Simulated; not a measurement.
# Al$_{2}$Ru: how the energy converges with the cutoff

Al$_{2}$Ru, P1, a = 5.864 Å, b = 4.928 Å, c = 4.626 Å, α, β, γ = 74.8°, 53.3°, 49.8°. The program: PBE, PAW, cutoff varied, Γ-centred 8×8×8 mesh on 6 atoms, Gaussian smearing 0.01 eV; no spin polarisation. Single points at one geometry with displaced atoms, the cutoff alone changed; ΔE is the energy at zero smearing over the run at 600 eV. The runs up to 350 eV lie under the cutoff recommended for these PAW datasets.

| cutoff (eV) | ΔE (meV/atom) |
| --- | --- |
| 200 | 3199.10 |
| 250 | 582.65 |
| 300 | 82.08 |
| 350 | 9.42 |
| 420 | ? |

Assume ΔE falls exponentially with the cutoff, fit y = ln ΔE against x, the cutoff in eV, to the other rows, and predict the missing value.

y = 8.071, 6.368, 4.408, 2.243. Means x = 275.0, y = 5.2725; Σ(Δx)² = 12500, ΣΔxΔy = -486.1; the slope is their ratio. y = 15.97 − 0.03889 x, a factor of ten per 59 eV. At 420 eV this gives ΔE = 0.70 meV/atom. The run gave 1.26, a ratio of 0.56. Between neighbouring rows the decay runs from a factor of ten per 53 eV to one per 80 eV, so one exponential is only a rough guide.

Cost: 6 runs of about 3.3 core-minutes in all, on Intel Xeon Platinum 8488C (Sapphire Rapids) (shared hosts).